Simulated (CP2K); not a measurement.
**SrO2 under changes of volume**

One of the cells (13.758 Å³/atom); the others are scaled copies at fixed shape and fractional positions:

```
Sr O
1.0
     4.12636    0.00000    0.00000
     1.07222    3.98462    0.00000
    -2.59929   -1.99231    2.51023
Sr O
1 2
Direct
  0.00000 0.00000 0.00000
  0.60300 0.60300 0.00000
  0.39700 0.39700 0.00000
```

```yaml
Program: CP2K 2026.2
Functional: PBE
Potentials_or_basis: POTENTIAL_UZH Sr GTH-PBE-q10, O GTH-PBE-q6; TZVP-MOLOPT-PBE-GTH basis
Density_cutoff: 8163 eV
k_mesh: 11 × 11 × 11
Occupations: fermi-dirac, width 0.05 eV
Spin: no spin polarisation
```

```tsv
volume (Å³/atom)	energy over the lowest point (meV/atom)	pressure (GPa)	gap on the mesh (eV)	largest force (eV/Å)
12.932	?	?	?	?
13.207	102.35	18.6	2.34	6.480
13.483	73.02	15.6	2.40	6.042
13.758	48.51	12.9	2.45	5.624
14.033	28.44	10.5	2.50	5.230
14.308	12.39	8.2	2.54	4.858
14.583	0.00	6.2	2.58	4.507
```

Task: What does the run at 12.932 Å³/atom give?

Result: Energy over the lowest point 137.14 meV/atom; pressure 21.9 GPa; gap on the mesh 2.28 eV; largest force 6.952 eV/Å.

Worked out: A Birch-Murnaghan fit of order 3 (a polynomial in V^(-2/3)) to the other rows has no minimum within the range. It gives 136.82 meV/atom at 12.932 Å³/atom, against the run's 137.14, and -dE/dV = 21.7 GPa, against 21.9. A straight line through the other rows of the gap, of slope 2.41 eV per unit of ln V, extrapolates to 2.30 eV, against the run's 2.28.

Energies are extrapolated to zero smearing.

Caveats: an odd mesh through Γ misses points on the zone boundary, where band edges often lie; the basis of atomic orbitals isn't converged, which shifts pressures, moduli and gaps; forces of over 1 eV/Å show positions far from the minimum, so gaps and moduli don't describe the material at rest. Spin-orbit coupling on Sr is left out.

Time and hardware: 7 timed runs behind this (PBE single point; inputs of 3 atoms) took 48 to 56 s of wall time each (median 50 s), on one thread of Arm Neoverse V2. Launch command: `OMP_NUM_THREADS=1 cp2k.psmp -i sro2_eos.inp -o sro2_eos.out`. The hosts were shared, so the times are rough.
